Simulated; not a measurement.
Set up this calculation, as the native input.

```yaml
Task: relaxation of cell and atoms
Functional: PBEsol
Potentials_or_basis: all-electron LAPW, scalar-relativistic
Basis_error_allowed: 0.001 eV/atom
k_mesh: 9 × 9 × 9
Occupations: fermi-dirac, width 0.05 eV
Spin: no spin polarisation
Target_pressure: 30 GPa
```

Pb:

```xyz
1
Lattice="0.0000 2.4750 2.4750 2.4750 0.0000 2.4750 2.4750 2.4750 0.0000" Properties=species:S:1:pos:R:3 pbc="T T T"
Pb    0.0000    0.0000    0.0000
```

The input as run:

input.yaml

```yaml
crystal:
  lattice:
    - [0.0, 2.47502, 2.47502]
    - [2.47502, 0.0, 2.47502]
    - [2.47502, 2.47502, 0.0]
  atoms:
    - { symbol: Pb, position: [0.0, 0.0, 0.0] }
kpoints:
  mp_grid: { grid: [9, 9, 9] }
scf:
  occupations: { method: fermi_dirac, width: 0.05 }
hamiltonian:
  xc: pbesol
  pseudopotentials: { kind: all_electron, lapw: { basis_error: 0.001 } }
output:
  forces: true
  stress: true
relax:
  f_tol: 0.005
  max_steps: 60
  cell: { p_target: 30 }
```

Potentials or basis: all-electron LAPW, scalar-relativistic.

Run with:

```sh
$ dft run input.yaml --threads 1 --pin off --max-ram 3072MiB --backend cpu --events-out ev --progress --plain --runs-dir out
```

It gave:

* Relaxed volume: 22.21 Å³/atom
* Relaxed cell: a = 3.155 Å, b = 3.155 Å, c = 3.155 Å, α = 60.00°, β = 60.00°, γ = 60.00°
* Space group after relaxing (to 0.05 Å): Fm-3m (No. 225)
* Energy change on relaxing (the enthalpy is what falls): +540.6 meV/atom
* Ionic steps: 6
* Pressure after relaxing: 30.0 GPa

Caveat: the volume moved by over 15 %.

Wall time 12 s on 1 thread of Arm Neoverse V2, with other jobs on the host, peak memory 0.24 GiB.
